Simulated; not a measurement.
# SiP2O7: a run for the field gradients

```yaml
crystal:
  lattice:
    - [7.473, 0.0, 0.0]
    - [0.0, 7.473, 0.0]
    - [0.0, 0.0, 7.473]
  atoms:
    - { symbol: Si, position: [0.0, 0.0, 0.0] }
    - { symbol: Si, position: [0.5, 0.0, 0.5] }
    - { symbol: Si, position: [0.5, 0.5, 0.0] }
    - { symbol: Si, position: [0.0, 0.5, 0.5] }
    - { symbol: P, position: [0.375770893, 0.375770893, 0.375770893] }
    - { symbol: P, position: [0.124229107, 0.624229107, 0.875770893] }
    - { symbol: P, position: [0.875770893, 0.124229107, 0.624229107] }
    - { symbol: P, position: [0.624229107, 0.875770893, 0.124229107] }
    - { symbol: P, position: [0.624229107, 0.624229107, 0.624229107] }
    - { symbol: P, position: [0.875770893, 0.375770893, 0.124229107] }
    - { symbol: P, position: [0.124229107, 0.875770893, 0.375770893] }
    - { symbol: P, position: [0.375770893, 0.124229107, 0.875770893] }
    - { symbol: O, position: [0.4373837871, 0.1844467521, 0.3756016861] }
    - { symbol: O, position: [0.0626162129, 0.8155532479, 0.8756016861] }
    - { symbol: O, position: [0.9373837871, 0.3155532479, 0.6243983139] }
    - { symbol: O, position: [0.5626162129, 0.6844467521, 0.1243983139] }
    - { symbol: O, position: [0.3756016861, 0.4373837871, 0.1844467521] }
    - { symbol: O, position: [0.8756016861, 0.0626162129, 0.8155532479] }
    - { symbol: O, position: [0.6243983139, 0.9373837871, 0.3155532479] }
    - { symbol: O, position: [0.1243983139, 0.5626162129, 0.6844467521] }
    - { symbol: O, position: [0.1844467521, 0.3756016861, 0.4373837871] }
    - { symbol: O, position: [0.8155532479, 0.8756016861, 0.0626162129] }
    - { symbol: O, position: [0.3155532479, 0.6243983139, 0.9373837871] }
    - { symbol: O, position: [0.6844467521, 0.1243983139, 0.5626162129] }
    - { symbol: O, position: [0.5626162129, 0.8155532479, 0.6243983139] }
    - { symbol: O, position: [0.9373837871, 0.1844467521, 0.1243983139] }
    - { symbol: O, position: [0.0626162129, 0.6844467521, 0.3756016861] }
    - { symbol: O, position: [0.4373837871, 0.3155532479, 0.8756016861] }
    - { symbol: O, position: [0.6243983139, 0.5626162129, 0.8155532479] }
    - { symbol: O, position: [0.1243983139, 0.9373837871, 0.1844467521] }
    - { symbol: O, position: [0.3756016861, 0.0626162129, 0.6844467521] }
    - { symbol: O, position: [0.8756016861, 0.4373837871, 0.3155532479] }
    - { symbol: O, position: [0.8155532479, 0.6243983139, 0.5626162129] }
    - { symbol: O, position: [0.1844467521, 0.1243983139, 0.9373837871] }
    - { symbol: O, position: [0.6844467521, 0.3756016861, 0.0626162129] }
    - { symbol: O, position: [0.3155532479, 0.8756016861, 0.4373837871] }
    - { symbol: O, position: [0.5, 0.5, 0.5] }
    - { symbol: O, position: [0.0, 0.5, 0.0] }
    - { symbol: O, position: [0.0, 0.0, 0.5] }
    - { symbol: O, position: [0.5, 0.0, 0.0] }
kpoints:
  mp_grid: { grid: [3, 3, 3] }
scf:
  occupations: { method: fermi_dirac, width: 0.02 }
  max_iter: 100
hamiltonian:
  xc: pbe
  pseudopotentials: { kind: paw }
  hubbard: { sites: [{ species: P, l: f, u_eff: 4.0 }] }
output:
  forces: true
  stress: true
  populations: true
  efg: { quadrupole_moments_barn: { O: -0.02558 }, contact_densities: true }
```

```sh
dft run input.yaml --threads 1 --pin off --max-ram 3072MiB --backend cpu --events-out ev --progress --plain --runs-dir out
```

Question: Does this calculation finish, and if not, why?

Answer: The input was rejected before any iteration. The input holds a U on a shell that isn't there. The program says:

```
Error: inconsistent input (hamiltonian.hubbard.sites[].l, hamiltonian.hubbard.sites[].shell): the file of P doesn't list 4f, and it can't be added: PBE doesn't bind the shell 4f of the free atom, whose level lies at +1.11 eV. Type an atom or ion with it (hamiltonian.pseudopotentials.projection_atoms), take another file or name another shell
```

Against a sound input the change was `hamiltonian.hubbard`: not typed → {sites: [{species: P, l: f, u_eff: 4.0}]}; `scf.max_iter`: not typed → 100.

With the sound settings the run converges and gives V_zz (10²¹ V/m²) Si -0.51 (η 0.00), P 5.12 (η 0.00), O13 12.00 (η 0.26), O37 17.04 (η 0.00); a site carries the number of its first atom in the input. These hold for the positions as typed, which a relaxation reached. At this cell the PBE pressure is 13 GPa, so with PBE the cell would grow if it were relaxed. The entry's cell may itself be off.
